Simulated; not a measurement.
# Na₂TiSi₄O₁₁: gradients before and after relaxing the atoms

Start: an entry of the Crystallography Open Database (COD), atoms as given.

Space group I4/m (No. 87); a = 10.7269, c = 7.9476 Å.

| site | Wyckoff | site symmetry | x | y | z |
| --- | --- | --- | --- | --- | --- |
| Na | 8h | m.. | 0.1858 | 0.8622 | 0.5000 |
| Ti | 4e | 4.. | 0.0000 | 0.0000 | 0.7604 |
| Si | 16i | 1 | 0.0118 | 0.6915 | 0.8076 |
| O15 | 2a | 4/m.. | 0.0000 | 0.0000 | 0.0000 |
| O16 | 2b | 4/m.. | 0.0000 | 0.0000 | 0.5000 |
| O17 | 8h | m.. | 0.4600 | 0.1976 | 0.5000 |
| O21 | 16i | 1 | 0.0488 | 0.8246 | 0.7316 |
| O29 | 16i | 1 | 0.1324 | 0.5977 | 0.8062 |

One atom of each set is listed; the run and its k-mesh use a cell of 36 atoms with edges of 8.56, 8.56, 8.56 Å.

Level of theory: DFT, PBE, plane waves and PAW, scalar-relativistic, 420 eV cutoff, Γ-centred 4×4×4 k-points, Fermi–Dirac smearing 0.02 eV.

The largest force at the start is 1.1 eV/Å. Relaxing the ions at fixed cell moves them by 0.093 Å at most (atom 24, O) and 0.061 Å rms.

| site | moved (Å) | first shell before | first shell after | V_zz before (10²¹ V/m²) | η before |
| --- | --- | --- | --- | --- | --- |
| Na | 0.068 | 7 O at 2.39–2.72 Å | 7 O at 2.37–2.76 Å | 1.14 | 0.15 |
| Ti | 0.009 | 6 O at 1.90–2.07 Å | 6 O at 1.91–2.06 Å | -2.55 | 0.00 |
| Si | 0.030 | 4 O at 1.60–1.64 Å | 4 O at 1.60–1.65 Å | -2.52 | 0.37 |
| O15 | 0.000 | 2 Ti at 1.90 Å, angle 180° | 2 Ti at 1.91 Å, angle 180° | 0.69 | 0.00 |
| O16 | 0.000 | 2 Ti at 2.07 Å, 4 Na at 2.48 Å | 2 Ti at 2.06 Å, 4 Na at 2.42 Å | 4.32 | 0.00 |
| O17 | 0.046 | 2 Si at 1.63 Å, angle 140° | 2 Si at 1.63 Å, angle 135° | 8.53 | 0.40 |
| O21 | 0.093 | 1 Si at 1.60 Å, 1 Ti at 1.97 Å, angle 138°; also 1 Na at 2.39 Å | 1 Si at 1.60 Å, 1 Ti at 2.00 Å, angle 136°; also 1 Na at 2.37 Å | 5.65 | 0.24 |
| O29 | 0.062 | 2 Si at 1.61–1.64 Å, angle 140° | 2 Si at 1.65 Å, angle 137° | 8.29 | 0.34 |

Q: How do the gradients change?

A: 

```csv
site,V_zz after,η after,change of V_zz
Na,1.27,0.14,+0.13
Ti,-3.27,0.00,-0.72
Si,-2.76,0.31,-0.24
O15,1.01,0.00,+0.32
O16,3.85,0.00,-0.47
O17,8.46,0.46,-0.07
O21,5.66,0.25,+0.01
O29,8.63,0.41,+0.34
```

The largest change of V_zz is on Ti, from -2.55 to -3.27. In per cent, |V_zz| changes by +11 on Na, +28 on Ti, +10 on Si, -11 to +47 on O (all sites that start above 0.5).

Before: At this cell the principal stresses reach 5 GPa in size with PBE, which can matter for small gradients.

Run times: of two timed runs behind this (inputs of 36 atoms), the shorter took 61 s of wall time and the longer 5.2 min, on one thread of Intel Xeon 6975P-C (Granite Rapids). Launch command: `dft run input.yaml --threads 1 --pin off --max-ram 3072MiB --backend cpu --events-out ev --progress --plain --runs-dir out`. The hosts were shared, and the program was a development build.
